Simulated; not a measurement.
Input of a run:

input

```
crystal:
  lattice:
    - [0.0, 3.265142, 3.265142]
    - [3.265142, 0.0, 3.265142]
    - [3.265142, 3.265142, 0.0]
  atoms:
    - { symbol: Sn, position: [0.0, 0.0, 0.0] }
    - { symbol: S, position: [0.25, 0.25, 0.25] }
hamiltonian:
  xc: b3lyp
  pseudopotentials: { kind: paw }
kpoints:
  mp_grid: { grid: [4, 4, 4] }
scf:
  occupations: { method: fermi_dirac, width: 0.05 }
output:
  forces: true
  stress: true
  eigenvalues: true
relax:
  f_tol: 0.01
  max_steps: 40
  cell: { stress_tol: 0.05 }
```

Task: What does it give for the relaxed volume?

Result: 35.81 Å³/atom.

Task: What does it give for the space group after relaxing (to 0.05 Å)?

Result: F-43m (No. 216).

Task: What does it give for the band gap on the k mesh?

Result: 1.15 eV, indirect (least direct gap 1.73 eV).

Step by step:
```csv
step,energy change (eV),largest force (eV/Å),volume (Å³)
1,0.0000,0.0000,69.62
2,-0.0053,0.0000,72.22
3,-0.0060,0.0000,71.61
4,-0.0062,0.0000,71.61
```

Caveat: the plane-wave basis is chosen anew once the cell has moved, so the energies of steps on either side of that aren't comparable; spin-orbit coupling is left out, which moves the levels of the heavy elements; the PAW data sets come from PBE, with cores solved anew for the run's functional, which leaves a small shift of forces and pressure. A k mesh can miss the band edges.

Run time: the B3LYP cell relaxation behind this (2 atoms in its input) took 61 s (wall time) on one NVIDIA H100 GPU, with 2 threads of AMD EPYC 7R13 (Zen 3). The host was shared, and the program was a development build.
